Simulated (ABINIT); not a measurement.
# P2Ru (Pnnm) in ABINIT: equation of state

Aim: energy against volume of P2Ru in PBE, for its equilibrium volume and stiffness.

Program: ABINIT 10.8.3 (patched build). These are calculated values, not measurements. Logs are shortened: lines on timing, memory, paths and dates and some standing lists are left out, and cuts for length are marked. The log counts tension as positive stress, the text compression.

## 1. Starting point

Symmetry: Pnnm, No. 58, orthorhombic system. The conventional cell has a = 5.117 Å, b = 5.891 Å, c = 2.871 Å, α = 90.00°, β = 90.00°, γ = 90.00°. Ru (site symmetry 2/m) has 6 P at 2.35 to 2.37 Å as nearest neighbours. Around P (site symmetry m) lie 1 P at 2.23 Å and 3 Ru at 2.35 to 2.37 Å.

## 2. Equation of state, PBE

Contents of run.abi:

```
# Datasets: one volume each
ndtset 7
scalecart1 3*0.9795861087
scalecart2 3*0.9864848297
scalecart3 3*0.9932883884
scalecart4 3*1.0000000000
scalecart5 3*1.0066227096
scalecart6 3*1.0131594038
scalecart7 3*1.0196128224

# Pseudopotentials
pp_dirpath "./"
pseudos "Ru.GGA_PBE-JTH.xml, P.GGA_PBE-JTH.xml"

# Structure
acell 3*1.0
rprim
     9.6695396071     0.0000000000     0.0000000000
     0.0000000000    11.1333214632     0.0000000000
     0.0000000000     0.0000000000     5.4252147312
ntypat 2
znucl 44 15
natom 6
typat 1 1 2 2 2 2
chkprim 0
chksymtnons 0
tolsym 1.0e-6
xred
     0.5000000000     0.5000000000     0.5000000000
     0.0000000000     0.0000000000     0.0000000000
     0.3383000000     0.8727000000     0.5000000000
     0.6617000000     0.1273000000     0.5000000000
     0.8383000000     0.6273000000     0.0000000000
     0.1617000000     0.3727000000     0.0000000000

# Plane-wave basis
ecut 20.0
pawecutdg 40.0
pawxcdev 0

# k points
kptopt 1
ngkpt 5 5 9
nshiftk 1
shiftk 0.0 0.0 0.0

# Exchange and correlation
ixc 11

# Bands and occupations
nband 32
occopt 3
tsmear 0.00183747

# SCF cycle
nstep 100
tolvrs 1.0e-9

# Output
iomode 3
prtwf 0
prtden 0
prteig 0
prtebands 0
enunit 2
```

Potentials or basis: JTH PAW PBE v2.0.

Command:

```bash
> mpirun --bind-to none -np 4 abinit run.abi > log 2>&1
```

run.abo:

```text
.Version 10.8.3 of ABINIT
 DATASET    1 : space group Pn n m (# 58); Bravais oP (primitive ortho.)
================================================================================
 Values of the parameters that define the memory need for DATASET  1.
     intxc =       0    ionmov =       0      iscf =      17    lmnmax =      18
     lnmax =       6     mgfft =      45  mpssoang =       3    mqgrid =    3106
     natom =       6  nloc_mem =       2    nspden =       1   nspinor =       1
    nsppol =       1      nsym =       8    n1xccc =       1    ntypat =       2
    occopt =       3   xclevel =       2
       mpw =        2364          nfft =       43200          nkpt =          45
Pmy_natom=         2
 PAW method is used; the additional fine FFT grid is defined by:
   mgfftf=        64    nfftf =    110592
================================================================================
================================================================================
[... 77 lines left out ...]
================================================================================
 Values of the parameters that define the memory need for DATASET  7.
     intxc =       0    ionmov =       0      iscf =      17    lmnmax =      18
     lnmax =       6     mgfft =      48  mpssoang =       3    mqgrid =    3232
     natom =       6  nloc_mem =       2    nspden =       1   nspinor =       1
    nsppol =       1      nsym =       8    n1xccc =       1    ntypat =       2
    occopt =       3   xclevel =       2
       mpw =        2671          nfft =       46080          nkpt =          45
Pmy_natom=         2
 PAW method is used; the additional fine FFT grid is defined by:
   mgfftf=        72    nfftf =    138240
================================================================================
================================================================================

--------------------------------------------------------------------------------
------------- Echo of variables that govern the present computation ------------
--------------------------------------------------------------------------------
 -outvars: echo values of preprocessed input variables --------
            acell      1.0000000000E+00  1.0000000000E+00  1.0000000000E+00 Bohr
              amu      1.01070000E+02  3.09737620E+01
          chkprim           0
      chksymtnons           0
             ecut      2.00000000E+01 Hartree
           enunit           2
              ixc          11
           jdtset        1    2    3    4    5    6    7
         kptrlatt        5    0    0      0    5    0      0    0    9
          kptrlen1     4.73607334E+01
          kptrlen2     4.76942707E+01
          kptrlen3     4.80232071E+01
          kptrlen4     4.83476980E+01
          kptrlen5     4.86678908E+01
          kptrlen6     4.89839249E+01
          kptrlen7     4.92959329E+01
            natom           6
            nband          32
           ndtset           7
            ngfft1         40      45      24
            ngfft2         40      48      24
            ngfft3         40      48      24
            ngfft4         40      48      24
            ngfft5         40      48      24
            ngfft6         40      48      24
            ngfft7         40      48      24
          ngfftdg1         54      64      32
          ngfftdg2         60      64      32
          ngfftdg3         60      64      32
          ngfftdg4         60      64      32
          ngfftdg5         60      64      32
          ngfftdg6         60      72      32
          ngfftdg7         60      72      32
             nkpt          45
            nstep         100
             nsym           8
           ntypat           2
           occopt           3
        pawecutdg      4.00000000E+01 Hartree
         pawxcdev           0
           prtden           0
        prtebands           0
           prteig           0
            prtwf           0
            rprim1     9.4721466766E+00  0.0000000000E+00  0.0000000000E+00
                       0.0000000000E+00  1.0906047049E+01  0.0000000000E+00
                       0.0000000000E+00  0.0000000000E+00  5.3144649874E+00
            rprim2     9.5388541326E+00  0.0000000000E+00  0.0000000000E+00
                       0.0000000000E+00  1.0982852728E+01  0.0000000000E+00
                       0.0000000000E+00  0.0000000000E+00  5.3518920302E+00
[... 14 lines left out ...]
                       0.0000000000E+00  0.0000000000E+00  5.5316185042E+00
          spgroup          58
           tolsym      1.00000000E-06
           tolvrs      1.00000000E-09
           tsmear      1.83747000E-03 Hartree
            typat      1  1  2  2  2  2
           useylm           1
           xangst1     2.5062220781E+00  2.8856157777E+00  1.4061468788E+00
                       0.0000000000E+00  0.0000000000E+00  0.0000000000E+00
                       1.6957098580E+00  5.0365537785E+00  1.4061468788E+00
                       3.3167342982E+00  7.3467777701E-01  1.4061468788E+00
                       4.2019319361E+00  3.6202935547E+00  0.0000000000E+00
                       8.1051222006E-01  2.1509380007E+00  0.0000000000E+00
           xangst2     2.5238721108E+00  2.9059376851E+00  1.4160496478E+00
                       0.0000000000E+00  0.0000000000E+00  0.0000000000E+00
                       1.7076518702E+00  5.0720236356E+00  1.4160496478E+00
                       3.3400923515E+00  7.3985173463E-01  1.4160496478E+00
                       4.2315239810E+00  3.6457894197E+00  0.0000000000E+00
                       8.1622024064E-01  2.1660859505E+00  0.0000000000E+00
           xangst3     2.5412786756E+00  2.9259792681E+00  1.4258158162E+00
                       0.0000000000E+00  0.0000000000E+00  0.0000000000E+00
                       1.7194291519E+00  5.1070042146E+00  1.4258158162E+00
                       3.3631281993E+00  7.4495432167E-01  1.4258158162E+00
                       4.2607078275E+00  3.6709335898E+00  0.0000000000E+00
[... 52 lines left out ...]
                       6.4407086684E+00  1.4266580020E+00  2.7305721764E+00
                       8.1596585714E+00  7.0301851110E+00  0.0000000000E+00
                       1.5739195885E+00  4.1768691071E+00  0.0000000000E+00
            xcart6     4.8983924917E+00  5.6399146680E+00  2.7483036613E+00
                       0.0000000000E+00  0.0000000000E+00  0.0000000000E+00
                       3.3142523599E+00  9.8439070615E+00  2.7483036613E+00
                       6.4825326235E+00  1.4359222745E+00  2.7483036613E+00
                       8.2126448515E+00  7.0758369425E+00  0.0000000000E+00
                       1.5841401318E+00  4.2039923935E+00  0.0000000000E+00
            xcart7     4.9295932851E+00  5.6758386599E+00  2.7658092521E+00
                       0.0000000000E+00  0.0000000000E+00  0.0000000000E+00
                       3.3353628167E+00  9.9066087970E+00  2.7658092521E+00
                       6.5238237534E+00  1.4450685228E+00  2.7658092521E+00
                       8.2649561017E+00  7.1209071827E+00  0.0000000000E+00
                       1.5942304684E+00  4.2307701371E+00  0.0000000000E+00
             xred      5.0000000000E-01  5.0000000000E-01  5.0000000000E-01
                       0.0000000000E+00  0.0000000000E+00  0.0000000000E+00
                       3.3830000000E-01  8.7270000000E-01  5.0000000000E-01
                       6.6170000000E-01  1.2730000000E-01  5.0000000000E-01
                       8.3830000000E-01  6.2730000000E-01  0.0000000000E+00
                       1.6170000000E-01  3.7270000000E-01  0.0000000000E+00
            znucl       44.00000   15.00000

================================================================================

 chkinp: Checking input parameters for consistency, jdtset=   1.

 chkinp: Checking input parameters for consistency, jdtset=   2.
[... 52 lines left out ...]
- pspini: atom type   2  psp file is ./P.GGA_PBE-JTH.xml
 Pseudopotential format is: paw10
 basis_size (lnmax)=  4 (lmn_size=  8), orbitals=   0   0   1   1
 Spheres core radius: rc_sph= 1.60765221
 Shapefunction is SIN type: shapef(r)=[sin(pi*r/rshp)/(pi*r/rshp)]**2
 Radius for shape functions =  1.60765221
 Compensation charge density is not taken into account in XC energy/potential

   3.43693695E+03                                ecore*ucvol(ha*bohr**3)
--------------------------------------------------------------------------------

================================================================================

--- !BeginCycle
iteration_state: {dtset: 1, }
solver: {iscf: 17, nstep: 100, nline: 4, wfoptalg: 10, }
tolerances: {tolvrs: 1.00E-09, }
...
[... 1666 lines left out ...]
-Cartesian components of stress tensor (GPa)         [Pressure= -6.9852E+00 GPa]
- sigma(1 1)=  8.03077546E+00  sigma(3 2)=  0.00000000E+00
- sigma(2 2)=  7.74501396E+00  sigma(3 1)=  0.00000000E+00
- sigma(3 3)=  5.17994454E+00  sigma(2 1)=  0.00000000E+00

== END DATASET(S) ==============================================================
================================================================================

 -outvars: echo values of variables after computation  --------
            acell      1.0000000000E+00  1.0000000000E+00  1.0000000000E+00 Bohr
           etotal1    -2.1817463394E+02
           etotal2    -2.1818114322E+02
           etotal3    -2.1818554488E+02
           etotal4    -2.1818804461E+02
           etotal5    -2.1818884216E+02
           etotal6    -2.1818811090E+02
           etotal7    -2.1818602372E+02
            fcart1     1.4456028966E-19 -3.6140072416E-20 -0.0000000000E+00
                       1.4456028966E-19 -3.6140072416E-20 -0.0000000000E+00
                       4.0516415170E-03 -1.6433830776E-03 -0.0000000000E+00
                      -4.0516415170E-03  1.6433830776E-03 -0.0000000000E+00
                       4.0516415170E-03  1.6433830776E-03 -0.0000000000E+00
                      -4.0516415170E-03 -1.6433830776E-03 -0.0000000000E+00
            fcart2    -1.4456028966E-19 -3.6140072416E-20 -0.0000000000E+00
                      -1.4456028966E-19 -3.6140072416E-20 -0.0000000000E+00
                       2.6586004683E-03 -1.3080257119E-03 -2.3583761429E-30
                      -2.6586004683E-03  1.3080257119E-03  2.3583761429E-30
[... 94 lines left out ...]
                       3.4082762471E+00  7.5495490188E-01  1.4449565675E+00
                       4.3179053618E+00  3.7202137467E+00  0.0000000000E+00
                       8.3288237744E-01  2.2103039429E+00  0.0000000000E+00
           xangst6     2.5921176749E+00  2.9845143117E+00  1.4543396652E+00
                       0.0000000000E+00  0.0000000000E+00  0.0000000000E+00
                       1.7538268188E+00  5.2091712797E+00  1.4543396652E+00
                       3.4304085310E+00  7.5985734376E-01  1.4543396652E+00
                       4.3459444937E+00  3.7443716555E+00  0.0000000000E+00
                       8.3829085606E-01  2.2246569679E+00  0.0000000000E+00
           xangst7     2.6086284237E+00  3.0035244695E+00  1.4636032249E+00
                       0.0000000000E+00  0.0000000000E+00  0.0000000000E+00
                       1.7649979915E+00  5.2423516091E+00  1.4636032249E+00
                       3.4522588559E+00  7.6469732994E-01  1.4636032249E+00
                       4.3736264152E+00  3.7682217995E+00  0.0000000000E+00
                       8.4363043222E-01  2.2388271396E+00  0.0000000000E+00
             xred      5.0000000000E-01  5.0000000000E-01  5.0000000000E-01
                       0.0000000000E+00  0.0000000000E+00  0.0000000000E+00
                       3.3830000000E-01  8.7270000000E-01  5.0000000000E-01
                       6.6170000000E-01  1.2730000000E-01  5.0000000000E-01
                       8.3830000000E-01  6.2730000000E-01  0.0000000000E+00
                       1.6170000000E-01  3.7270000000E-01  0.0000000000E+00
 Calculation completed.
```

Run time: 5.6 min. Hardware: 4 MPI ranks of Arm Neoverse V1, shared host; peak memory 0.68 GiB.

Results:

```yaml
Equilibrium_volume: 14.71 Å³/atom
Bulk_modulus_at_fixed_shape_and_positions: 196 GPa
Pressure_derivative_of_the_bulk_modulus: 4.6
```

Energy against volume, from the lowest point:
```tsv
volume (Å³/atom)	energy (meV/atom)
13.559	64.44
13.847	34.92
14.136	14.95
14.424	3.62
14.713	0.00
15.001	3.32
15.290	12.78
```

Caveat: pressures at fixed basis lie under the slope of the energies; the cell was scaled at fixed shape and fractional positions, which overstates the stiffness of a crystal with free parameters, most of all of layers and chains.
